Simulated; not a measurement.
Input and command of a plane-wave DFT calculation:

```yaml
crystal:
  lattice:
    - [-6.4285179494, 6.4285179494, 6.4285179494]
    - [6.4285179494, -6.4285179494, 6.4285179494]
    - [6.4285179494, 6.4285179494, -6.4285179494]
  atoms:
    - { symbol: Ba, position: [0.5, -0.0134996974, 0.4865003026], spin: 0.143 }
    - { symbol: Ba, position: [0.5, 0.25, 0.25] }
    - { symbol: Ba, position: [0.5, 0.5134996974, 0.0134996974], spin: 0.143 }
    - { symbol: Ba, position: [0.7365003026, 0.75, 0.4865003026], spin: 0.143 }
    - { symbol: Ba, position: [0.5, 0.75, 0.75] }
    - { symbol: Ba, position: [0.7365003026, -0.0134996974, 0.25], spin: 0.143 }
    - { symbol: Ba, position: [0.75, 0.25, 0.0] }
    - { symbol: Ba, position: [0.0, 0.5, 0.5] }
    - { symbol: Ba, position: [0.75, 0.5, 0.75] }
    - { symbol: Ba, position: [0.0, 0.75, 0.25] }
    - { symbol: Ba, position: [0.0, 0.0, 0.0] }
    - { symbol: Ba, position: [0.25, 0.25, 0.5] }
    - { symbol: Ba, position: [0.0, 0.25, 0.75] }
    - { symbol: Ba, position: [0.2634996974, 0.5134996974, 0.25], spin: 0.143 }
    - { symbol: Ba, position: [0.2634996974, 0.75, 0.0134996974], spin: 0.143 }
    - { symbol: Ba, position: [0.25, 0.0, 0.75] }
    - { symbol: O, position: [0.5, 0.75, 0.25], spin: 0.143 }
    - { symbol: S, position: [0.5, -0.0017592456, 0.0017592456] }
    - { symbol: S, position: [0.5, 0.25, 0.75] }
    - { symbol: S, position: [0.7482407544, 0.5017592456, 0.25] }
    - { symbol: S, position: [0.5, 0.5017592456, 0.4982407544] }
    - { symbol: S, position: [0.7482407544, 0.75, 0.0017592456] }
    - { symbol: S, position: [0.7482407544, -0.0017592456, 0.7464815088] }
    - { symbol: S, position: [0.0, 0.25, 0.25] }
    - { symbol: S, position: [0.7482407544, 0.2464815088, 0.4982407544] }
    - { symbol: S, position: [0.0035184912, 0.5017592456, 0.0017592456] }
    - { symbol: S, position: [0.0, 0.75, 0.75] }
    - { symbol: S, position: [0.2517592456, -0.0017592456, 0.25] }
    - { symbol: S, position: [-0.0035184912, -0.0017592456, 0.4982407544] }
    - { symbol: S, position: [0.2517592456, 0.2535184912, 0.0017592456] }
    - { symbol: S, position: [0.2517592456, 0.5017592456, 0.7535184912] }
    - { symbol: S, position: [0.2517592456, 0.75, 0.4982407544] }
  host:
    lattice:
      - [0.0, 3.2142589747, 3.2142589747]
      - [3.2142589747, 0.0, 3.2142589747]
      - [3.2142589747, 3.2142589747, 0.0]
    atoms:
      - { symbol: Ba, position: [0.0, 0.0, 0.0] }
      - { symbol: S, position: [0.5, 0.5, 0.5] }
total_charge: -1
basis:
  ecutwfc: 420
  xc_grid: 2
kpoints:
  mp_grid: { grid: [2, 2, 2], shift: [0.5, 0.5, 0.5] }
hamiltonian:
  xc: pbe
scf:
  occupations: { method: gaussian, width: 0.01 }
output:
  forces: true
  stress: false
  eigenvalues: true
  populations: true
  charged_corrections:
    defect_position: [0.5, 0.75, 0.25]
    epsilon: [[15.3131, 0.0, 0.0], [0.0, 15.3131, 0.0], [0.0, 0.0, 15.3131]]
  write_density: true
  write_potential: true
  elf: true
  volumetric_format: npy
magnetization:
  spin_polarized: true
relax:
  adjacent_minimum: "off"
  f_tol: 0.025
  max_steps: 45
```

```bash
dft run input.yaml --threads 4 --pin off --max-ram 6144MiB --backend cpu --events-out ev --progress --plain --runs-dir out
```

Processor: Arm Neoverse V1, 4 threads, on a host shared with other jobs.

Q: Estimate time, memory and problem size.

A: About 62 s on 4 threads of Arm Neoverse V1 (shared host), peak memory 3.2 GiB. It solves 162 bands at 2 k points (the mesh reduced by the symmetry that the task leaves, which can be less than the crystal's) with about 20833 plane waves, in 17 SCF iterations over 2 ionic steps.
